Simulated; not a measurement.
# LuSb2 (C222): band structure with PBE

Aim: the band structure of LuSb2 with PBE.

Program: an electronic-structure code. These are calculated values, not measurements. Logs are shortened: lines on timing, memory, paths and dates and some standing lists are left out, and cuts for length are marked.

**1. The structure**

It takes space group C222 (No. 21, orthorhombic). The conventional cell has a = 3.286 Å, b = 6.310 Å, c = 8.629 Å, α = 90.00°, β = 90.00°, γ = 90.00°. Lu (site symmetry 222) has 4 Sb at 3.06 Å and 2 Lu at 3.29 Å as nearest neighbours. Sb (site symmetry 2) has 2 Lu at 3.06 Å and 2 Sb at 3.29 Å as nearest neighbours.

The cell comes from a database or a generator and needn't be the stable form of this composition.

**2. Band structure, PBE**

Input file input.yaml:

```yaml
crystal:
  lattice:
    - [1.642893, -3.155047, 0.0]
    - [1.642893, 3.155047, 0.0]
    - [0.0, 0.0, 8.628783]
  atoms:
    - { symbol: Lu, position: [0.0, 0.0, 0.0] }
    - { symbol: Sb, position: [0.0, 0.5, 0.288573] }
    - { symbol: Sb, position: [0.5, 0.0, 0.711427] }
hamiltonian:
  xc: pbe
  pseudopotentials: { kind: paw }
kpoints:
  mp_grid: { grid: [9, 9, 3] }
  band_path:
    path:
      - [[0.0, 0.0, 0.0], [0.3177870759, 0.3177870759, 0.0], [0.0, 0.5, 0.0], [0.0, 0.5, 0.5], [0.3177870759, 0.3177870759, 0.5], [0.0, 0.0, 0.5], [0.0, 0.0, 0.0], [-0.5, 0.5, 0.0], [-0.3177870759, 0.6822129241, 0.0], [-0.3177870759, 0.6822129241, 0.5], [-0.5, 0.5, 0.5], [-0.5, 0.5, 0.0]]
      - [[0.0, 0.0, 0.5], [-0.5, 0.5, 0.5]]
    npoints: 14
scf:
  occupations: { method: fermi_dirac, width: 0.05 }
  n_extra_bands: 7
output:
  forces: true
  stress: true
  eigenvalues: true
  fatbands: true
```

Potentials or basis: built-in PAW.

Launch:

```bash
> dft run input.yaml --threads 2 --pin off --max-ram 5632MiB --backend cpu --events-out ev --progress --plain --runs-dir out
```

The program printed:

```text
Warning: RAYON_NUM_THREADS=2 ignored (pool sized by the plan → 2); use --threads N
Lu: projections on atomic orbitals take those of the free atom [Kr 4d10] 4f14 5s2 5p6 5d1 6s2, of charge +0.00 (hamiltonian.pseudopotentials.projection_atoms); the dataset's partial waves leave at most 5.1e-5 of an orbital's norm unspanned inside its sphere
scf.n_extra_bands = 7 over 28 filled bands (N_el = 55.0): the run solves 35 bands
Engine: dft, aarch64-unknown-linux-gnu
Pseudopotentials: kind: paw
Pseudopotential: Lu, paw, valence charge 25, recommended cutoff 420 eV (normal), Lu.paw
Pseudopotential: Sb, paw, valence charge 15, recommended cutoff 420 eV (normal), Sb.paw
Functional definition: PBE
  parameter kappa = 0.804
  parameter beta = 0.06672455060314922
  exchange = pbe_x(kappa = kappa, mu = beta*pi^2/3)
  correlation = pbe_c(beta = beta)
Crystal: 3 atoms, lattice volume = 89.453 Å³
Basis set: ecut = 420 eV, 1743 PW (Γ), exchange–correlation on 48×48×120 points (8 copies of the dense FFT grid, shifted against one another)
Bands: 35, of which v1, the nominal top of the filled ones, is band 28 counted from 1 (27 counted from 0)
Symmetry: 4 space group operations
Space group: C222 (ITA 21), of the structure as read, at distance tolerance 4.5e-5 Å
k-points: 50 of 243 (time reversal used)
Non-local potential: Lu, projectors of the file, l = 0: 3, l = 1: 2, l = 2: 2, l = 3: 3
Non-local potential: Sb, projectors of the file, l = 0: 2, l = 1: 2, l = 2: 2, l = 3: 2
PAW form: soft (Blöchl's): semilocal exchange-correlation on the pseudo side does not see the compensation charge
PAW one-centre angular grid: Lu, 590 points (default); XC on 64 Gauss nodes
PAW one-centre angular grid: Sb, 590 points (default); XC on 64 Gauss nodes
Initial density: superposition of atomic densities (neutral atoms: chi_scale 0, normalization atom), corrected by the library's trained network
Initial wavefunctions: pseudopotential atomic-orbital guess
Functional: x = pbe(κ = 0.804, μ = 0.2195149727645171), c = pbe(β = 0.06672455060314922)
SCF iter   1: F=—  HF=-27701.981197 eV  |F-HF|=—  |Δ(HF+E_count)|=         —  Δρ=2.92e-3  dr2=5.50e-2  ethr=1.77e-3  ⟨swp⟩=7.8  Hψ=8225  notcnv=0  defer=9
preconditioner: auto → LDOS  [metal: Δε(μ)=0.014 eV  Ē_g=19.509 eV  σ=0.050 eV  W_gap=0.07  n_scr=28 (ndim 8)  ℏωp=28.6 eV  f_vac=0.032  D(μ)=2.15/eV (n_scr^D=6)  β→1.0]
SCF iter   2: F=—  HF=-27701.976583 eV  |F-HF|=—  |Δ(HF+E_count)|=   4.61e-3  Δρ=2.20e-3  dr2=1.39e-2  ethr=1.00e-4  ⟨swp⟩=3.5  Hψ=4093  notcnv=0  defer=89
SCF iter   3: F=—  HF=-27701.971265 eV  |F-HF|=—  |Δ(HF+E_count)|=   5.32e-3  Δρ=7.70e-4  dr2=8.14e-4  ethr=2.54e-5  ⟨swp⟩=2.3  Hψ=2878  notcnv=0  defer=89
SCF iter   4: F=—  HF=-27701.971233 eV  |F-HF|=—  |Δ(HF+E_count)|=   3.17e-5  Δρ=3.26e-4  dr2=1.79e-4  ethr=1.48e-6  ⟨swp⟩=2.1  Hψ=3620  notcnv=0  defer=87
SCF iter   5: F=—  HF=-27701.971197 eV  |F-HF|=—  |Δ(HF+E_count)|=   3.56e-5  Δρ=1.28e-4  dr2=2.23e-5  ethr=3.25e-7  ⟨swp⟩=2.1  Hψ=3065  notcnv=0  defer=87
SCF iter   6: F=—  HF=-27701.971190 eV  |F-HF|=—  |Δ(HF+E_count)|=   7.71e-6  Δρ=4.02e-5  dr2=2.15e-6  ethr=4.06e-8  ⟨swp⟩=2.3  Hψ=3061  notcnv=0  defer=87
SCF iter   7: F=—  HF=-27701.971190 eV  |F-HF|=—  |Δ(HF+E_count)|=   3.47e-7  Δρ=1.26e-5  dr2=1.55e-7  ethr=3.91e-9  ⟨swp⟩=2.3  Hψ=2995  notcnv=0  defer=87
SCF iter   8: F=-27701.971190 eV  HF=-27701.971190 eV  |F-HF|=6.11e-10  |Δ(HF+E_count)|=   9.44e-9  Δρ=2.21e-6  dr2=2.79e-9  ethr=1.82e-10  ⟨swp⟩=13.0  Hψ=11960  notcnv=0
SCF 1 converged in 8 iterations: F = -27701.971190 eV  dr2 = 2.79e-9
NSCF: frozen V_eff on 170 k-points
SCF converged after 8 iterations
Free energy (F): -27701.971190 eV
Harris-Foulkes:  -27701.971190 eV  (|F-HF|=6.11e-10)
Internal energy: -27701.954009 eV  (E = F + TS)
E sigma→0 (E₀):  -27701.962599 eV
Entropy (-TS):   -0.017181 eV (-5.727 meV/atom)
Fermi energy:    10.784960 eV
--- Per-component energies (eV) ---
  E_band       = -375.397100
  E_kinetic    = 831.981225
  E_local      = -11784.927317  (includes V_loc(G=0)·N_el)
  E_nonlocal   = 1299.619561
  E_hartree    = 5181.812027
  E_xc         = -494.995263
  E_vxc        = -450.638965  (∫ρ·V_xc dr)
  E_paw        = -16524.062374  (= ΣΔE_a)
  E_vpaw       = -635.056783  (= ΣTr[D̂ρ^β])
  E_aug_tail   = 0.000032  (compensation charges beyond the density's cutoff)
  E_ewald      = -6211.381898
  E_smearing   = -0.017181  (= −TS)
  E_closure    = -0.000000  (closes the sum)
  Σ components = -27701.971190   (vs F -27701.971190, Δ=0.00e0)
--- Forces (eV/Å), atoms counted from 1 ---
  atom   1  Lu     0.00000000     0.00000000    -0.00000000
  atom   2  Sb    -0.00000000     0.00000000    -0.00375488
  atom   3  Sb    -0.00000000     0.00000000     0.00375488
  max |Σ_I F_I| component: 9.58e-17 eV/Å
--- Stress (GPa, compression-positive) ---
        0.482185      -0.000000      -0.000000
       -0.000000      -1.401455       0.000000
       -0.000000       0.000000      -0.161023
  P = ⅓ Tr σ = -0.3601 GPa (-3.601 kbar)
--- Band table (eV; the first three rows and the last of 50) ---
  k-point 0: bands = ["-45.3513", "-17.9812", "-17.9795", "-17.9437", "-17.9424", "-17.8365", "-17.8347", "-17.8302", "-17.8248", "-17.8220", "-17.8198", "-16.1040", "-15.8873", "-15.8185", "-0.2231", "0.5216", "5.6695", "5.8229", "5.8527", "5.8740", "5.9008", "5.9017", "5.9021", "5.9326", "9.6612", "9.8958", "12.4605", "13.0748", "13.8472", "13.9410", "15.6049", "15.6309", "15.7002", "15.9532", "17.3191"]
  k-point 1: bands = ["-45.3513", "-17.9810", "-17.9797", "-17.9440", "-17.9422", "-17.8365", "-17.8349", "-17.8288", "-17.8261", "-17.8236", "-17.8182", "-16.1040", "-15.8873", "-15.8185", "-0.0663", "0.3013", "5.8230", "5.8520", "5.8688", "5.8816", "5.9008", "5.9017", "5.9326", "6.2472", "8.0784", "11.0159", "12.4733", "13.0105", "13.9158", "13.9563", "15.4020", "15.8512", "16.0263", "16.4383", "17.1060"]
  k-point 2: bands = ["-45.3483", "-17.9724", "-17.9704", "-17.9452", "-17.9430", "-17.8381", "-17.8363", "-17.8333", "-17.8278", "-17.8186", "-17.8165", "-16.0942", "-15.9039", "-15.8684", "-0.0085", "0.7111", "5.8303", "5.8466", "5.8577", "5.8768", "5.8927", "5.8995", "5.9212", "6.0000", "9.7303", "10.1610", "12.3540", "12.7249", "13.2641", "13.4395", "14.4534", "14.9406", "15.5297", "15.9511", "16.7679"]
  k-point 49: bands = ["-45.3385", "-17.9826", "-17.9821", "-17.9111", "-17.9106", "-17.8632", "-17.8488", "-17.8354", "-17.8299", "-17.7972", "-17.7928", "-16.1844", "-16.0387", "-15.8707", "1.9516", "2.3378", "5.8439", "5.8673", "5.8722", "5.8844", "5.8894", "5.9046", "5.9063", "6.3868", "6.9861", "8.5420", "9.6559", "10.2960", "13.2511", "13.8680", "14.3057", "14.5956", "15.5570", "15.5925", "16.7672"]
```

Run time: 53 s. Hardware: 2 threads of Arm Neoverse N1, shared host; peak memory 0.52 GiB.

What came out:

- Free energy: -27701.9712 eV
- Pressure: -0.4 GPa
- Largest force: 0.004 eV/Å
- Band gap on the k mesh: none (metal or under the smearing width)

Forces in eV/Å, atoms in the order of the input:
```
Lu   0.000  0.000  0.000
Sb   0.000  0.000 -0.004
Sb   0.000  0.000  0.004
```

Levels at the corners of the path, in eV from the Fermi level:
```csv
point,band 26,band 27,band 28,band 29,band 30,band 31
Γ,-0.89,1.68,2.29,3.06,3.16,4.82
X,-2.76,-2.08,-1.14,-0.51,1.84,2.10
S,-1.72,-0.85,0.34,0.71,1.75,2.26
R,-1.32,-1.10,0.58,0.71,1.76,2.02
A,-2.50,-2.43,-0.91,-0.59,1.45,1.80
Z,0.40,1.69,2.21,3.12,3.21,4.58
Γ,-0.89,1.68,2.29,3.06,3.16,4.82
Y,-1.91,-1.01,-0.94,1.83,3.31,3.50
X1,-2.76,-2.08,-1.14,-0.51,1.84,2.10
A1,-2.50,-2.43,-0.91,-0.59,1.45,1.80
T,-2.26,-0.87,-0.58,2.69,2.97,3.56
Y,-1.91,-1.01,-0.94,1.83,3.31,3.50
Z,0.40,1.69,2.21,3.12,3.21,4.58
T,-2.26,-0.87,-0.58,2.69,2.97,3.56
```

Caveat: spin-orbit coupling is left out, which moves the levels of the heavy elements.
